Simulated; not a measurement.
**Trial inputs on BaCd**

All trials start from this input:

```yaml
crystal:
  lattice:
    - [4.2519734, 0.0, 0.0]
    - [0.0, 4.2519734, 0.0]
    - [0.0, 0.0, 4.2519734]
  atoms:
    - { symbol: Ba, position: [0.0, 0.0, 0.0] }
    - { symbol: Cd, position: [0.5, 0.5, 0.5] }
basis:
  ecutwfc: 420
kpoints:
  mp_grid: { grid: [4, 4, 4] }
hamiltonian:
  xc: pbe
scf:
  occupations: { method: gaussian, width: 0.1 }
output:
  forces: true
  stress: true
  eigenvalues: true
```

Command:

```bash
dft run input.yaml --threads 1 --pin off --max-ram 1331MiB --backend cpu --events-out ev --progress --plain --runs-dir out
```

The run converges in 6 SCF iterations on 10 irreducible k-points: pressure -0.05 GPa, no gap.

The inputs are trials, many of them unsound on purpose. Their numbers show the effect of the settings and aren't properties of the material. Each trial's input is given as a difference from the reference's; energies are extrapolated to zero smearing where there is one, and pressure is positive in compression. Charged cells sit in a uniform background, and their pressures hang on that convention.

Question: Trial 1 (volume scaled far):

```diff
 crystal:
   lattice:
-    - [4.2519734, 0.0, 0.0]
-    - [0.0, 4.2519734, 0.0]
-    - [0.0, 0.0, 4.2519734]
+    - [6.1324068091, 0.0, 0.0]
+    - [0.0, 6.1324068091, 0.0]
+    - [0.0, 0.0, 6.1324068091]
 kpoints:
-  mp_grid: { grid: [4, 4, 4] }
+  mp_grid: { grid: [1, 1, 1], shift: [0.5, 0.5, 0.5] }
 scf:
+  max_iter: 61
```

What does the program give?

Answer: The run converges in 11 SCF iterations on 1 irreducible k-point: energy 1.96 eV per atom above the reference, pressure -1.21 GPa, no gap.

Question: Trial 2:

```diff
 basis:
-  ecutwfc: 420
+  ecutwfc: "16 Ha"
+  ecutrho_ratio: 8
 hamiltonian:
-  xc: pbe
+  xc: revpbe
```

How does this run end?

Answer: The run converges in 6 SCF iterations on 10 irreducible k-points: pressure 0.85 GPa, no gap.

Question: Trial 3:

```diff
+total_charge: 0.1
```

What happens?

Answer: The run converges in 7 SCF iterations on 10 irreducible k-points: pressure 0.74 GPa (with the neutralising background of the charged cell), no gap.

Question: Trial 4:

```diff
 basis:
+  ecutrho_ratio: 10
 kpoints:
-  mp_grid: { grid: [4, 4, 4] }
+  mp_grid: { kspacing: 0.7 }
 scf:
+  max_iter: 80
+  convergence: { dr2_threshold: "1e-7 eV" }
```

What does the program give?

Answer: The run converges in 6 SCF iterations on 4 irreducible k-points: energy 35.4 meV per atom above the reference, pressure -0.01 GPa, no gap. It warns that the SCF threshold is loose for the stress.

Question: Trial 5 (origin moved):

```diff
 crystal:
   atoms:
-    - { symbol: Ba, position: [0.0, 0.0, 0.0] }
-    - { symbol: Cd, position: [0.5, 0.5, 0.5] }
+    - { symbol: Ba, position: [0.305, 0.424, 0.818] }
+    - { symbol: Cd, position: [0.805, 0.924, 1.318] }
 basis:
-  ecutwfc: 420
+  ecutwfc: 500
 kpoints:
-  mp_grid: { grid: [4, 4, 4] }
+  mp_grid: { grid: [1, 1, 1] }
 hamiltonian:
-  xc: pbe
+  xc: r2scan
 scf:
+  mixing: { algorithm: anderson, ndim: 6, preconditioner: none }
+  initial_density: { chi_scale: 0, normalization: atom }
+  max_iter: 68
 output:
-  forces: true
+  forces: false
```

How does this run end?

Answer: The run converges in 8 SCF iterations on 1 irreducible k-point: pressure -2.77 GPa, no gap.

Question: Trial 6:

```diff
 basis:
+  precision: f32
 kpoints:
-  mp_grid: { grid: [4, 4, 4] }
+  mp_grid: { kspacing: 0.89 }
 scf:
+  max_iter: 88
```

How does this run end?

Answer: The program refuses the input:

```text
Error: YAML parse error: error: line 11 column 14: unknown variant `f32`, expected one of auto, f64
```

Next try, with these keys changed back:

```diff
 basis:
-  precision: f32
```

The run converges in 7 SCF iterations on 4 irreducible k-points: energy 202 meV per atom below the reference, pressure -0.43 GPa, no gap.

Question: Trial 7:

```diff
 kpoints:
-  mp_grid: { grid: [4, 4, 4] }
+  mp_grid: { kspacing: 0.83 }
 scf:
-  occupations: { method: gaussian, width: 0.1 }
+  occupations: { method: fermi_dirac, width: "100 K" }
+  convergence: { dr2_threshold: "1e-7 eV" }
```

How does this run end?

Answer: The run converges in 7 SCF iterations on 4 irreducible k-points: energy 194 meV per atom below the reference, pressure -0.24 GPa, no gap. It warns that the SCF threshold is loose for the stress.

Question: Trial 8:

```diff
+total_charge: 1
```

What does the program give?

Answer: The run converges in 8 SCF iterations on 10 irreducible k-points: pressure 7.97 GPa (with the neutralising background of the charged cell), no gap.

Question: Trial 9:

```diff
 scf:
-  occupations: { method: gaussian, width: 0.1 }
+  occupations: { method: fermi_dirac, width: "300 K" }
+  n_extra_bands: 0
+  max_iter: 62
```

How does this run end?

Answer: The program refuses the input:

```text
Error: inconsistent input (scf.n_extra_bands, scf.occupations.method): n_bands = 15 leaves no empty band above the 15 bands per channel that the deck's 30 electrons occupy, and the occupations search for the Fermi level (a smearing at a finite width, or tetrahedra): a level found among occupied bands alone can fill a metal as an insulator …
```

Next try, with these keys changed back:

```diff
 scf:
-  n_extra_bands: 0
```

The run converges in 6 SCF iterations on 10 irreducible k-points: energy 1.26 meV per atom above the reference, pressure -0.01 GPa, no gap.

Question: Trial 10:

```diff
 crystal:
+  symmetry: { detect: false }
+total_charge: 1
 basis:
-  ecutwfc: 420
+  ecutwfc: "21 Ry"
 kpoints:
-  mp_grid: { grid: [4, 4, 4] }
+  mp_grid: { grid: [2, 2, 2] }
 hamiltonian:
-  xc: pbe
+  xc: blyp
 scf:
-  occupations: { method: gaussian, width: 0.1 }
+  occupations: { method: cold, width: "0.02 Ry" }
+  max_iter: 20
```

What happens?

Answer: The run converges in 7 SCF iterations on 8 irreducible k-points: pressure 8.76 GPa (with the neutralising background of the charged cell), no gap. It warns that the cutoff lies under the recommended one, 420 eV for these potentials.

Question: Trial 11 (volume scaled):

```diff
 crystal:
   lattice:
-    - [4.2519734, 0.0, 0.0]
-    - [0.0, 4.2519734, 0.0]
-    - [0.0, 0.0, 4.2519734]
+    - [4.4676231777, 0.0, 0.0]
+    - [0.0, 4.4676231777, 0.0]
+    - [0.0, 0.0, 4.4676231777]
 kpoints:
-  mp_grid: { grid: [4, 4, 4] }
+  mp_grid: { grid: [4, 3, 3] }
 scf:
-  occupations: { method: gaussian, width: 0.1 }
+  occupations: { method: fermi_dirac, width: "300 K" }
```

What does the program give?

Answer: The run converges in 6 SCF iterations on 9 irreducible k-points: energy 59.5 meV per atom above the reference, pressure -2.15 GPa, no gap. It warns that the mesh lowers the symmetry.

Question: Trial 12:

```diff
 crystal:
   atoms:
-    - { symbol: Ba, position: [0.0, 0.0, 0.0] }
+    - { symbol: Ba, position: [0.0, 0.0, 0.0], spin: 2.0 }
-basis:
-  ecutwfc: 420
+basis: {}
 kpoints:
-  mp_grid: { grid: [4, 4, 4] }
+  mp_grid: { kspacing: 0.82 }
 hamiltonian:
+  pseudopotentials: { kind: nc }
 scf:
-  occupations: { method: gaussian, width: 0.1 }
+  occupations: { method: fermi_dirac }
+  lower_state_search: "off"
+  mixing: { algorithm: msr1, beta: 0.41, ndim: 4 }
+  initial_density: { chi_scale: 0, normalization: atom }
+  max_iter: 72
 output:
+  populations: true
+magnetization:
+  spin_polarized: true
```

How does this run end?

Answer: The run converges in 14 SCF iterations on 4 irreducible k-points: at 1071 eV, the cutoff that these potentials take when none is typed, pressure -0.54 GPa, no gap, cell moment 0.36 μB.

Wall time of the runs with 2 atoms in the input, where recorded: BLYP single point, 3 s; PBE single point (10 runs), 2.1 to 13 s each; revPBE single point, 4.3 s; r2SCAN single point, 8.6 s. They ran on one thread (processor not recorded). This isn't a like-for-like benchmark. The program was a development build.
